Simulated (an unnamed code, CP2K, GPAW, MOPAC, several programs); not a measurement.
**What each method gives for Sr2MgMoO6 (P-1)**

A 10-atom cell of Sr2MgMoO6 from a published structure, relaxed with r2SCAN in the unnamed code, was computed with several methods. The symmetry is P-1 (No. 2, triclinic); conventional cell a = 5.571 Å, b = 5.574 Å, c = 5.576 Å, α = 60.1°, β = 60.1°, γ = 89.8°, 12.30 Å³ an atom. Sr has 12 O at 2.55–3.06 Å; Mg has 6 O at 2.06 Å; Mo has 6 O at 1.91–1.92 Å; O has 1 Mo at 1.92 Å and 1 Mg at 2.06 Å and 4 Sr at 2.66–2.92 Å; O has 1 Mo at 1.91 Å and 1 Mg at 2.06 Å and 4 Sr at 2.55–3.06 Å; O has 1 Mo at 1.91 Å and 1 Mg at 2.06 Å and 4 Sr at 2.63–2.97 Å. No spin polarisation; the structure comes from an open crystallographic database, the properties from the calculation.

```yaml
crystal:
  lattice:
    - [5.57407, -0.00930, 0.01397]
    - [-0.01076, 5.57145, -0.01011]
    - [-2.77242, -2.78674, 3.95917]
  atoms:
    - { symbol: Sr, position: [0.75196, 0.24941, 0.50176] }
    - { symbol: Sr, position: [0.24804, 0.75059, 0.49824] }
    - { symbol: Mg, position: [0.50000, 0.50000, 0.00000] }
    - { symbol: Mo, position: [0.00000, 0.00000, 0.00000] }
    - { symbol: O, position: [0.21949, 0.21981, 0.48199] }
    - { symbol: O, position: [0.78051, 0.78019, 0.51801] }
    - { symbol: O, position: [0.28848, 0.23339, 0.04047] }
    - { symbol: O, position: [0.71152, 0.76661, 0.95953] }
    - { symbol: O, position: [0.78869, 0.27052, 0.00280] }
    - { symbol: O, position: [0.21131, 0.72948, 0.99720] }
```

Gaps and times are for a single point on this cell; volume and bulk modulus come from each method's own relaxation or energy curve at fixed shape, which is too stiff where a cell has free coordinates or axes. Times are rough, from shared hosts (Arm Neoverse V2), and each method has its own mesh and cell size. A double dagger marks a value from a curve with shape and coordinates held. PM6 (MOPAC): levels, charges or heat of formation failed a check of plausibility, so no values are given. PM6 (MOPAC), PM7 (MOPAC) treat a cluster of cells at its zone centre, which samples few k points: where these miss a band edge, the gap comes out too large for that reason alone. Gaps from k meshes are read at a limited set of points (mesh, symmetry points, PBE's band edges), so each method's own least gap may be somewhat smaller. xTB and the PM methods were fitted mostly to molecules, and can miss a solid's gap by electronvolts. Minimal bases can be far off for gaps. GLLB-SC's gap includes the derivative discontinuity. d marks a direct gap, i an indirect one (no mark: not told apart), a dash a value that wasn't computed or didn't pass its checks.

```json
{"method": "light PBE (260 eV and a coarse mesh)", "kind": "light plane-wave", "gap (eV)": "2.22 i", "own volume (Å³/atom)": "–", "bulk modulus (GPa)": "–", "atoms computed": "10", "processor time": "2.5 s"}
{"method": "PM7 (MOPAC)", "kind": "semi-empirical", "gap (eV)": "7.03", "own volume (Å³/atom)": "–", "bulk modulus (GPa)": "–", "atoms computed": "120", "processor time": "–"}
{"method": "PM6 (MOPAC)", "kind": "semi-empirical", "gap (eV)": "–", "own volume (Å³/atom)": "–", "bulk modulus (GPa)": "–", "atoms computed": "120", "processor time": "–"}
{"method": "PBE", "kind": "semilocal", "gap (eV)": "2.26 i", "own volume (Å³/atom)": "12.64", "bulk modulus (GPa)": "158‡", "atoms computed": "10", "processor time": "36 s"}
{"method": "PBE/SZV (CP2K)", "kind": "small basis", "gap (eV)": "1.19 d", "own volume (Å³/atom)": "–", "bulk modulus (GPa)": "–", "atoms computed": "10", "processor time": "–"}
{"method": "r2SCAN", "kind": "semilocal", "gap (eV)": "2.56 i", "own volume (Å³/atom)": "12.30", "bulk modulus (GPa)": "176‡", "atoms computed": "10", "processor time": "77 s"}
{"method": "PBE/DZVP (CP2K)", "kind": "small basis", "gap (eV)": "2.25 i", "own volume (Å³/atom)": "–", "bulk modulus (GPa)": "–", "atoms computed": "10", "processor time": "–"}
{"method": "GLLB-SC (GPAW)", "kind": "model potential", "gap (eV)": "4.05", "own volume (Å³/atom)": "–", "bulk modulus (GPa)": "–", "atoms computed": "10", "processor time": "–"}
```

Against r2SCAN (2.56 eV) and with closed or daggered gaps left aside, the nearest gap at the points sampled is that of PBE (-0.30 eV) and the farthest that of PM7 (MOPAC) (+4.47 eV). r2SCAN is only a yardstick of convenience: semilocal gaps usually lie below measured ones, which GLLB-SC and hybrids aim to mend.

Runs without a result: GFN1-xTB (tblite) (single point), GFN2-xTB (tblite) (single point).

Spin-orbit coupling is left out.
